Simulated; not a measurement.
input.yaml

```yaml
crystal:
  lattice:
    - [0.0, 3.04235, 3.04235]
    - [3.04235, 0.0, 3.04235]
    - [3.04235, 3.04235, 0.0]
  atoms:
    - { symbol: Sr, position: [0.0, 0.0, 0.0] }
hamiltonian:
  xc: pbe
  pseudopotentials:
    kind: paw
    paw:
      Sr: "pseudopotentials/Sr.paw"
basis:
  ecutwfc: 420
  fft_grid_basis: typed
kpoints:
  mp_grid: { grid: [9, 9, 9], shift: [0, 0, 0] }
magnetization:
  spin_polarized: false
scf:
  occupations: { method: fermi_dirac, width: 0.1 }
relax:
  max_steps: 60
  f_tol: 0.01
  cell: {}
```

and its output:

```
Engine: dft, x86_64-unknown-linux-gnu
Pseudopotentials: kind: paw
Pseudopotential: Sr, paw, valence charge 10, recommended cutoff 420 eV (normal) 
Functional definition: PBE
  parameter kappa = 0.804
  parameter beta = 0.06672455060314922
  exchange = pbe_x(kappa = kappa, mu = beta*pi^2/3)
  correlation = pbe_c(beta = beta)
Crystal: 1 atoms, lattice volume = 56.319 Å³
Basis set: ecut = 420 eV, 1067 PW (Γ), exchange–correlation on 60×60×60 points (8 copies of the dense FFT grid, shifted against one another)
Bands: 9, of which v1, the nominal top of the filled ones, is band 5 counted from 1 (4 counted from 0)
Symmetry: 48 space group operations
Space group: Fm-3m (ITA 225), of the structure as read, at distance tolerance 3.8e-5 Å
k-points: 35 of 729
Non-local potential: Sr, projectors of the file, l = 0: 3, l = 1: 2, l = 2: 2
PAW form: soft (Blöchl's): semilocal exchange-correlation on the pseudo side does not see the compensation charge
PAW one-centre angular grid: Sr, 110 points (default); XC on 64 Gauss nodes
Initial density: superposition of atomic densities (neutral atoms: chi_scale 0, normalization atom), corrected by the library's trained network
Initial wavefunctions: pseudopotential atomic-orbital guess
Functional: x = pbe(κ = 0.804, μ = 0.2195149727645171), c = pbe(β = 0.06672455060314922)
SCF iter   1: F=—  HF=-3544.239625 eV  |F-HF|=—  |Δ(HF+E_count)|=         —  Δρ=7.49e-4  dr2=4.50e-4  ethr=1.77e-3  ⟨swp⟩=6.7  Hψ=2726  notcnv=0
SCF iter   2: F=—  HF=-3544.240171 eV  |F-HF|=—  |Δ(HF+E_count)|=   5.46e-4  Δρ=4.52e-4  dr2=2.17e-4  ethr=4.50e-6  ⟨swp⟩=3.0  Hψ=872  notcnv=0
SCF iter   3: F=—  HF=-3544.240209 eV  |F-HF|=—  |Δ(HF+E_count)|=   3.80e-5  Δρ=1.74e-4  dr2=1.88e-5  ethr=2.17e-6  ⟨swp⟩=1.0  Hψ=315  notcnv=0
SCF iter   4: F=—  HF=-3544.240206 eV  |F-HF|=—  |Δ(HF+E_count)|=   3.33e-6  Δρ=8.94e-5  dr2=1.81e-6  ethr=1.88e-7  ⟨swp⟩=2.4  Hψ=480  notcnv=0
iter 5 did not close the SCF: its close was put off for the readings that it lacked (scf_convergence_deferred on its scf_iter line)
SCF iter   5: F=-3544.240206 eV  HF=-3544.240206 eV  |F-HF|=3.24e-8  |Δ(HF+E_count)|=   2.33e-7  Δρ=2.21e-5  dr2=9.52e-8  ethr=1.81e-8  ⟨swp⟩=2.7  Hψ=497  notcnv=0
SCF iter   6: F=-3544.240206 eV  HF=-3544.240206 eV  |F-HF|=2.08e-9  |Δ(HF+E_count)|=   2.52e-8  Δρ=4.27e-6  dr2=4.32e-9  ethr=9.52e-10  ⟨swp⟩=3.0  Hψ=1155  notcnv=0
SCF 1 converged in 6 iterations: F = -3544.240206 eV  dr2 = 4.32e-9
relax step   1: F+E_penalty+E_count = -3544.24020599 eV  Δ(F+E_penalty+E_count) = +0.000e0 eV  max|allowed force component| = 0.000e0 eV/Å  Δτ_max = 0.0000 Å  P = -0.256 GPa  Ω = 56.319 Å³  (6 SCF iters, dr2 threshold 1.00e-7 eV, accepted)
Crystal: 1 atoms, lattice volume = 55.916 Å³
Initial density: handed on by an earlier stage of this run
Initial wavefunctions: those handed on with the density
iter 1 solved again at ethr=6.24e-8 eV; its pass at ethr=3.10e-3 eV (dr2=6.24e-6 eV) is discarded
SCF iter   1: F=—  HF=-3544.240756 eV  |F-HF|=—  |Δ(HF+E_count)|=         —  Δρ=7.67e-5  dr2=4.03e-6  ethr=6.24e-8  ⟨swp⟩=3.0  Hψ=3007  notcnv=0
SCF iter   2: F=—  HF=-3544.240756 eV  |F-HF|=—  |Δ(HF+E_count)|=   5.83e-7  Δρ=3.92e-5  dr2=1.07e-6  ethr=4.03e-8  ⟨swp⟩=1.0  Hψ=315  notcnv=0
SCF iter   3: F=-3544.240757 eV  HF=-3544.240757 eV  |F-HF|=1.13e-10  |Δ(HF+E_count)|=   1.95e-7  Δρ=1.86e-6  dr2=6.98e-10  ethr=1.00e-9  ⟨swp⟩=4.0  Hψ=1266  notcnv=0
SCF 2 converged in 3 iterations: F = -3544.240757 eV  dr2 = 6.98e-10
relax step   2: F+E_penalty+E_count = -3544.24075662 eV  Δ(F+E_penalty+E_count) = -5.506e-4 eV  max|allowed force component| = 0.000e0 eV/Å  Δτ_max = 0.0000 Å  P = -0.177 GPa  Ω = 55.916 Å³  energy of the carried Pulay correction = +4.631e-6 eV  (3 SCF iters, dr2 threshold 1.00e-7 eV, accepted)
Crystal: 1 atoms, lattice volume = 55.040 Å³
iter 1 solved again at ethr=2.89e-7 eV; its pass at ethr=3.10e-3 eV (dr2=2.89e-5 eV) is discarded
SCF iter   1: F=—  HF=-3544.241240 eV  |F-HF|=—  |Δ(HF+E_count)|=         —  Δρ=1.69e-4  dr2=1.89e-5  ethr=2.89e-7  ⟨swp⟩=3.0  Hψ=3017  notcnv=0
SCF iter   2: F=—  HF=-3544.241242 eV  |F-HF|=—  |Δ(HF+E_count)|=   2.37e-6  Δρ=8.61e-5  dr2=5.01e-6  ethr=1.89e-7  ⟨swp⟩=1.0  Hψ=315  notcnv=0
SCF iter   3: F=-3544.241243 eV  HF=-3544.241243 eV  |F-HF|=6.73e-11  |Δ(HF+E_count)|=   9.95e-7  Δρ=3.44e-6  dr2=2.22e-9  ethr=7.81e-10  ⟨swp⟩=4.7  Hψ=1327  notcnv=0
SCF 3 converged in 3 iterations: F = -3544.241243 eV  dr2 = 2.22e-9
relax step   3: F+E_penalty+E_count = -3544.24124303 eV  Δ(F+E_penalty+E_count) = -4.864e-4 eV  max|allowed force component| = 0.000e0 eV/Å  Δτ_max = 0.0000 Å  P = +0.005 GPa  Ω = 55.040 Å³  energy of the carried Pulay correction = +1.480e-5 eV  (3 SCF iters, dr2 threshold 7.81e-8 eV, accepted)
Initial wavefunctions: pseudopotential atomic-orbital guess (no wavefunctions were taken with the density)
iter 1 solved again at ethr=1.23e-7 eV; its pass at ethr=3.10e-3 eV (dr2=1.23e-5 eV) is discarded
SCF iter   1: F=—  HF=-3544.241232 eV  |F-HF|=—  |Δ(HF+E_count)|=         —  Δρ=1.05e-5  dr2=1.06e-8  ethr=1.23e-7  ⟨swp⟩=4.5  Hψ=3928  notcnv=0
SCF iter   2: F=—  HF=-3544.241229 eV  |F-HF|=—  |Δ(HF+E_count)|=   3.46e-6  Δρ=4.64e-6  dr2=1.82e-9  ethr=1.06e-10  ⟨swp⟩=2.5  Hψ=534  notcnv=0
SCF iter   3: F=—  HF=-3544.241229 eV  |F-HF|=—  |Δ(HF+E_count)|=   2.94e-9  Δρ=5.16e-7  dr2=3.82e-11  ethr=1.82e-11  ⟨swp⟩=2.0  Hψ=491  notcnv=0
SCF iter   4: F=-3544.241229 eV  HF=-3544.241229 eV  |F-HF|=6.37e-12  |Δ(HF+E_count)|=  4.73e-11  Δρ=1.20e-7  dr2=8.47e-12  ethr=1.00e-12  ⟨swp⟩=6.9  Hψ=1409  notcnv=0
SCF 4 converged in 4 iterations: F = -3544.241229 eV  dr2 = 8.47e-12
relax step   4: F+E_penalty+E_count = -3544.24122882 eV  Δ(F+E_penalty+E_count) = +1.421e-5 eV  max|allowed force component| = 0.000e0 eV/Å  Δτ_max = 0.0000 Å  P = +0.004 GPa  Ω = 55.040 Å³  stress off target by 4.45e-3 GPa  SCF on the basis re-selected at this cell (its energy is not comparable with the rows above)  (4 SCF iters)
basis re-selected at this cell: Δ(F+E_penalty+E_count) = +1.421e-5 eV, ΔP = -0.000 GPa vs the last step (what re-selecting the basis moved, of the pressure what is left beyond the Pulay correction that the steps carried, after the strain that the cell walked since its last selection, with what the two solves' SCF thresholds leave and, on support functions, any second-order correction that the steps lacked; it is no measure of the basis error at this ecutwfc). This SCF's stress stands 4.45e-3 GPa from its target on what of the cell is left free (relax.cell.stress_tol is 5.00e-2 GPa) and its largest allowed force component is 0.00e0 eV/Å (relax.f_tol is 1.00e-2 eV/Å): within both
SCF converged after 4 iterations
Free energy (F): -3544.241229 eV
Harris-Foulkes:  -3544.241229 eV  (|F-HF|=6.37e-12)
Internal energy: -3544.195954 eV  (E = F + TS)
E sigma→0 (E₀):  -3544.218591 eV
Entropy (-TS):   -0.045275 eV (-45.275 meV/atom)
Fermi energy:    5.046139 eV
--- Per-component energies (eV) ---
  E_band       = -136.313877
  E_kinetic    = 241.492394
  E_local      = -771.106892  (includes V_loc(G=0)·N_el)
  E_nonlocal   = 202.837329
  E_hartree    = 195.218783
  E_xc         = -171.240582
  E_vxc        = -159.264680  (∫ρ·V_xc dr)
  E_paw        = -2694.714280  (= ΣΔE_a)
  E_vpaw       = -40.709519  (= ΣTr[D̂ρ^β])
  E_aug_tail   = -0.000001  (compensation charges beyond the density's cutoff)
  E_ewald      = -546.682705
  E_smearing   = -0.045275  (= −TS)
  E_closure    = 0.000000  (closes the sum)
  Σ components = -3544.241229   (vs F -3544.241229, Δ=0.00e0)
--- Forces (eV/Å), atoms counted from 1 ---
  atom   1  Sr    -0.00000000    -0.00000000     0.00000000
  max |Σ_I F_I| component: 6.57e-32 eV/Å
--- Stress (GPa, compression-positive) ---
        0.004447       0.000000       0.000000
       -0.000000       0.004447       0.000000
        0.000000       0.000000       0.004447
  P = ⅓ Tr σ = 0.0044 GPa (0.044 kbar)
--- Relaxed structure (3 steps of the walk, 3 accepted, 1 SCFs on fresh bases) ---
  F+E_penalty+E_count = -3544.24122882 eV   max|allowed force component| = 0.000e0 eV/Å   (the final SCF, on the basis selected at the relaxed cell)
  cell:  # Å, volume = 55.0400 Å³
    - [2.60938778715864e-34, 3.0191365062926256, 3.0191365062926256]
    - [3.0191365062926256, 2.1973791891862226e-34, 3.0191365062926256]
    - [3.0191365062926256, 3.0191365062926256, -2.3267538697089625e-34]
  atoms:
    - { symbol: Sr, position: [0.0, 0.0, 0.0] }
```

Time and hardware: the PBE relaxation behind this took 4.8 s of wall time on one thread (processor not recorded). The program was a development build.
